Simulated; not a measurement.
A plane-wave DFT run (scalar-relativistic PAW potentials unless the input names others): input and command.

```yaml
crystal:
  lattice:
    - [2.5986335447, 0.0, 0.0]
    - [-1.2993167724, 2.2504826648, 0.0]
    - [0.0, 0.0, 4.226855]
  atoms:
    - { symbol: B, position: [0.6666666667, 0.3333333333, 0.999724] }
    - { symbol: B, position: [0.3333333333, 0.6666666667, 0.499724] }
    - { symbol: "N", position: [0.6666666667, 0.3333333333, 0.625276] }
    - { symbol: "N", position: [0.3333333333, 0.6666666667, 0.125276] }
basis:
  ecutwfc: 420
kpoints:
  mp_grid: { grid: [0, 12, 6] }
hamiltonian:
  xc: pbe
scf:
  occupations: { method: gaussian, width: 0.05 }
  max_iter: 75
output:
  forces: true
  eigenvalues: true
  stress: true
```

```bash
dft run input.yaml --threads 1 --pin off --max-ram 2560MiB --backend cpu --events-out ev --progress --plain --runs-dir out
```

Task: What is wrong with this input?

Result: The program refuses it, because of a mesh with a zero (kpoints.mp_grid.grid: [12, 12, 6] → [0, 12, 6]). With the sound run's settings it is accepted.

Abridged log:
```
Error: invalid value for `kpoints.mp_grid.grid`: each dimension must be in 1..=255
```